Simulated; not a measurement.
The system is EuMn2P2.

```xyz
5
Lattice="4.1430 0.0000 0.0000 -2.0715 3.5879 0.0000 0.0000 0.0000 7.0340" Properties=species:S:1:pos:R:3 pbc="T T T"
Eu    0.0000    0.0000    0.0000
Mn    2.0715    1.1960    2.6729
Mn    0.0000    2.3920    4.3611
P     2.0715    1.1960    5.2052
P     0.0000    2.3920    1.8288
```

```yaml
Program: an electronic-structure code
Task: relaxation of cell and atoms
Functional: PBEsol
Potentials_or_basis: built-in PAW
Cutoff: "420 eV (not typed: the program's choice for these potentials)"
k_mesh: 8 × 8 × 4
Occupations: fermi-dirac, width 0.05 eV
Spin: collinear spin, ferromagnetic start
Starting_moments: "[7.0, 4.0, 4.0, 0.0, 0.0] μB"
```

At the start: volume 20.91 Å³/atom.

**Question.** How do energy, volume and symmetry change on relaxing?

**Answer.** It ends after 8 steps and the volume is 16.35 Å³/atom (-21.8 %); space group P-3m1 (No. 164, to 0.05 Å); moment 10.42 μB per cell.

Step by step:
```
step  energy change (eV)  largest force (eV/Å)  volume (Å³)
   1              0.0000                1.0381       104.56
   2             -1.0740                1.5103        90.57
   3             -1.4361                1.6069        78.96
   4             -1.6048                0.6563        80.74
   5             -1.6452                0.1292        82.99
   6             -1.6537                0.0230        81.72
   7             -1.6538                0.0038        81.74
   8             -1.6489                0.0035        81.74
```

Final structure:
```
Eu Mn P
1.0
     3.74562    0.00000    0.00000
    -1.87281    3.24380    0.00000
     0.00000    0.00000    6.72715
Eu Mn P
1 2 2
Cartesian
  0.0000 0.0000 0.0000
  1.8728 1.0813 2.5875
  0.0000 2.1625 4.1397
  1.8728 1.0813 4.8300
  0.0000 2.1625 1.8971
```

Caveat: the electronic state changed during the relaxation; the volume moved by over 15 %; the plane-wave basis is chosen anew once the cell has moved, so the energies of steps on either side of that aren't comparable; without U or exact exchange the f levels are misplaced, which can shift volumes; only a ferromagnetic start was run, and an antiferromagnetic order may lie lower in energy; the PAW data sets come from PBE, with cores solved anew for the run's functional, which leaves a small shift of forces and pressure.

Run time: the PBEsol cell relaxation behind this (5 atoms in its input) took 2.4 min of wall time on 2 threads of Arm Neoverse V1, with a peak memory of 0.68 GiB. The command was `dft run input.yaml --threads 2 --pin off --max-ram 5632MiB --backend cpu --events-out ev --progress --plain --runs-dir out`. The host was shared with other jobs. The program was a development build.
